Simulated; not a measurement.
The system is AgI.

```
I Ag
1.0
     0.00000    3.23650    3.23650
     3.23650    0.00000    3.23650
     3.23650    3.23650    0.00000
I Ag
1 1
Direct
  0.75000 0.75000 0.75000
  0.00000 0.00000 0.00000
```

Measurements of this composition are mostly on another form, of space group No. 229.

Base run:

| Item | Value |
| --- | --- |
| Program | unnamed code |
| Functional | PBEsol |
| Potentials or basis | all-electron LAPW, scalar-relativistic |
| Cutoff | 251 eV (chosen from the basis error) |
| Basis error allowed | 0.001 eV/atom |
| k mesh | 7 × 7 × 7 |
| Occupations | fermi-dirac, width 0.05 eV |
| Spin | no spin polarisation |

Its results: band gap on the k mesh 1.20 eV, direct; pressure -0.3 GPa.

The run is repeated on the same cell with these changes: functional from PBEsol to LDA. What comes out?

Band gap on the k mesh 1.05 eV, direct; pressure -2.1 GPa.

LDA binds more tightly than PBEsol, so the same cell stands under less pressure.

Caveats: spin-orbit coupling is left out, which moves the levels of the heavy elements.

Wall times with 2 atoms in the input: LDA band structure, 19 s; PBEsol band structure, 20 s. They ran on one thread of Intel Xeon at 2.7 GHz. The times give a sense of scale, and aren't a controlled comparison. The hosts were shared, and the program was a development build.
